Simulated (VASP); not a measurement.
# Can a plain input be trusted? Relaxation of the cell, 10 materials

Plain means here: one run at the program's cutoff. The error is the difference from a run with the tightest settings of the same material. Wanted: cell lengths a, b, c within 0.2 %; volume within 0.4 %.

| Material | Functional | Cell lengths a, b, c: error | Volume: error | Worst error over its tolerance |
|---|---|---|---|---|
| TiB₂ (P1) | RPBE | 0.0098 % | 0.029 % | 0.072 |
| ZnSe (P1) | PBE | 0.12 % | 0.3 % | 0.76 |
| Si (P-1) | PBEsol | 0.0055 % | 0.0085 % | 0.027 |
| Sn (P-1) | PBE | 0.17 % | 0.44 % | 1.1 |
| As (P1) | PBE | 0.072 % | 0.12 % | 0.36 |
| Ru (P-1) | PBE | 0.17 % | 0.52 % | 1.3 |
| ZnO (P1) | PBE | 0.032 % | 0.078 % | 0.2 |
| CuAu (P1) | PBE | 0.13 % | 0.15 % | 0.63 |
| Be (P-1) | SCAN | 0.032 % | 0.021 % | 0.16 |
| RbCl (P1) | LDA | 0.17 % | 0.23 % | 0.85 |

2 of the 10 plain inputs miss the tolerance; the largest miss is Ru (P-1), at 1.3 times it.

## A tuned input: Ru (P-1), relaxation of the cell

PBE, relaxation of the cell; PAW potentials Ru_pv (PBE set).

INCAR.step1:
```
SYSTEM = Ru
PREC = Normal
ENCUT = 400
EDIFF = 1E-7
ISMEAR = 1
SIGMA = 0.1
LREAL = .FALSE.
LASPH = .TRUE.
NELM = 100
ALGO = Normal
LWAVE = .FALSE.
LCHARG = .FALSE.
IBRION = 1
NSW = 60
ISIF = 3
EDIFFG = -0.05
POTIM = 0.5
KPAR = 8
NELMIN = 5
```

INCAR.step2, as INCAR.step1 but for:
```
- IBRION = 1
- NSW = 60
- ISIF = 3
- EDIFFG = -0.05
- POTIM = 0.5
- NELMIN = 5
+ NSW = 0
+ ISIF = 2
```

KPOINTS:
```
k-points
0
Gamma
  12 12 7
```

POSCAR.step1:
```
Ru
1.0
    2.7703090000     -0.0079710000     -0.0034190000
   -1.3920580000      2.4191930000      0.0164390000
   -0.0054100000      0.0269150000      4.3849800000
Ru
2
Direct
    0.6769110000      0.3327140000      0.7495310000
    0.3230890000      0.6672860000      0.2504690000
```

POSCAR.step2:
```
Ru
1.0
    2.7166318578      0.0003522436     -0.0000719251
   -1.3580069686      2.3525670500      0.0003508011
   -0.0000795353      0.0006803874      4.3012851212
Ru
2
Direct
    0.6672390855      0.3333435257      0.7500092246
    0.3327609145      0.6666564743      0.2499907754
```

Commands (each step's output is kept before the next begins):
```
cat potpaw_PBE.64/Ru_pv/POTCAR > POTCAR
cp INCAR.step1 INCAR
cp POSCAR.step1 POSCAR
mpirun -np 8 vasp_std > vasp.out
cp CONTCAR POSCAR
cp INCAR.step2 INCAR
cp POSCAR.step2 POSCAR
mpirun -np 8 vasp_std > vasp.out
```

Space groups are those of the cells as run; some cells were distorted on purpose.

Wall-clock times: PBEsol relaxation (2 atoms), 11 min on 4 MPI ranks; LDA relaxation (2 atoms), 19 min on 4 MPI ranks; RPBE relaxation (3 atoms), 21 min on 8 MPI ranks; PBE relaxation (6 runs), 20 min to 2 h each on 4 to 8 MPI ranks; SCAN relaxation (2 atoms), 1.7 h on 4 MPI ranks. They ran on various AMD EPYC and Intel Xeon processors. Each time covers all that its run computed. The hosts were shared with other jobs, which can slow a run.
